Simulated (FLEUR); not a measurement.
The system is TePd.

```xyz
4
Lattice="4.1521 0.0000 0.0000 -2.0760 3.5958 0.0000 0.0000 0.0000 5.6719" Properties=species:S:1:pos:R:3 pbc="T T T"
Te    2.0761    1.1986    4.2539
Te    0.0000    2.3972    1.4180
Pd    0.0000    0.0000    2.8359
Pd    0.0000    0.0000    0.0000
```

- Program: FLEUR MaX-R8.1 (later development tree)
- Task: single point
- Functional: PBEsol
- Potentials or basis: all-electron
- Basis: FLAPW
- Kmax: 4.38 1/bohr
- k mesh: 7 × 7 × 5
- Occupations: fermi-dirac, width 0.05 eV
- Spin: no spin polarisation
- Gmax: 13.6 1/bohr
- Muffin-tin radii: Te 2.24, Pd 2.41 bohr
- lmax: Te 9, Pd 10
- lnonsphr: Te 9, Pd 10
- Local orbitals a species: Te 6, Pd 5
- Max iterations: 60
- Mixing factor: 0.05
- Mixer: Anderson
- Mixer history: 15

On this cell: largest force under 0.003 eV/Å; band gap on the k mesh none (metal or under the smearing width).

The same run follows on a disturbed copy (atoms moved at random, drawn with an rms of 0.05 Å):

```
Te Pd
1.0
     4.15210    0.00000    0.00000
    -2.07605    3.59582    0.00000
     0.00000    0.00000    5.67190
Te Pd
2 2
Direct
  0.66944 0.33727 0.74893
  0.33547 0.66746 0.24351
  0.01528 0.01172 0.50876
  0.98641 0.00465 0.00052
```

Problem. What changes?

Solution. The energy (extrapolated to zero smearing) moves by +6.3 meV/atom; largest force 0.427 eV/Å; band gap on the k mesh none (metal or under the smearing width).

Forces in eV/Å, atoms in the order of the input:
```
Te  -0.036  0.077  0.031
Te  -0.125  0.075  0.242
Pd  -0.055 -0.103 -0.410
Pd   0.216 -0.050  0.137
```

One of the runs behind this, the PBEsol single point (4 atoms in its input), took 31 s of wall time on 4 MPI ranks of AMD EPYC 9R45 (Zen 5). The command was `inpgen -f crystal.txt -profile fastHighL; mpirun -n 4 fleur_MPI -pe_per_kpt 1`. The host was shared with other jobs, which can slow a run.
